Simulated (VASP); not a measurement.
The system is Zr.

```
Zr
1.0
    -1.81000    1.81000    1.81000
     1.81000   -1.81000    1.81000
     1.81000    1.81000   -1.81000
Zr
1
Cartesian
  0.0000 0.0000 0.0000
```

This isn't the form of Zr at room conditions, which is hcp.

Base run:

```yaml
Program: VASP 6.6.1
Functional: MS2
Potentials_or_basis: VASP PAW PBE potentials, release 64 (Zr_sv)
Cutoff: 520 eV
k_mesh: 10 × 10 × 10
Occupations: fermi-dirac, width 0.05 eV
Spin: no spin polarisation
```

Its results: pressure -4.4 GPa.

The run is repeated on the same cell with these changes: functional from MS2 to revTPSS. What comes out?

Pressure -5.5 GPa.

Caveats: the PAW data sets were made with another functional, which shifts forces and pressure a little.

Wall-clock times: revTPSS band structure, 39 s; MS2 band structure, 43 s. They ran on one MPI rank of Intel Xeon 6975P-C (Granite Rapids). This isn't a like-for-like benchmark. The hosts were shared with other jobs, which can slow a run.
